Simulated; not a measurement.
## How far is PAW off for EuSe?

```
CELL_PARAMETERS angstrom
0.00000 3.06437 3.06437
3.06437 0.00000 3.06437
3.06437 3.06437 0.00000
ATOMIC_POSITIONS crystal
Eu 0.00000 0.00000 0.00000
Se 0.50000 0.50000 0.50000
```

Atom numbers follow the list: Eu1, Se2.

Structure from Materials Project entry mp-21009 (possibly hypothetical), not relaxed further.

Where the f shell is localised, expect the real compound to differ from this run without U.

Other magnetic orders may lie lower; this is the state that the run reached.

Spin–orbit coupling is left out, though it moves levels of the heavy atoms by tenths of an eV or more.

Levels of theory: DFT, PBEsol, PAW with the program's default frozen-core files, scalar-relativistic; DFT, PBEsol, all-electron PAW with datasets made for the crystal, scalar-relativistic; DFT, PBEsol, all-electron LAPW, scalar-relativistic.

For PAW: a Γ-centred 9×9×9 k mesh, Fermi–Dirac smearing of 0.03 eV, cutoff 420 eV, spin-polarised from start moments Eu1 7 μB; the PAW files were made with PBE, and the program remakes their frozen cores for this functional. The crystal-made all-electron datasets (AE datasets) take a cutoff of 260 eV at this cell. LAPW targets a basis error of 1 meV/atom. The runs share mesh, smearing and spin set-up. Plane-wave (PAW) pressures include the program's estimate of the Pulay term.

Stress and pressure are positive in compression.

Levels count from the Fermi level.

| quantity | PAW | AE datasets | LAPW |
| --- | --- | --- | --- |
| pressure (GPa) | -3.27 | -3.18 | -3.18 |
| moment of the cell (μB) | 6.984 | 6.984 | 6.984 |
| highest filled spin-up level at Γ (eV) | -0.245 | -0.245 | -0.245 |
| lowest empty spin-up level at Γ (eV) | 0.108 | 0.106 | 0.106 |
| highest filled spin-up level at X (eV) | -0.075 | -0.076 | -0.076 |
| lowest empty spin-up level at X (eV) | 2.816 | 2.826 | 2.826 |

PAW's pressure differs from the LAPW value by -0.09 GPa.

Time and hardware: 3 timed runs behind this (inputs of 2 atoms) needed 16 to 33 s of wall time each, on one thread of AMD EPYC 9R45 (Zen 5). Launch command: `dft run input.yaml --threads 1 --pin off --max-ram 3072MiB --backend cpu --events-out ev --progress --plain --runs-dir out`. The hosts were shared, so the times are rough. The program was a development build.
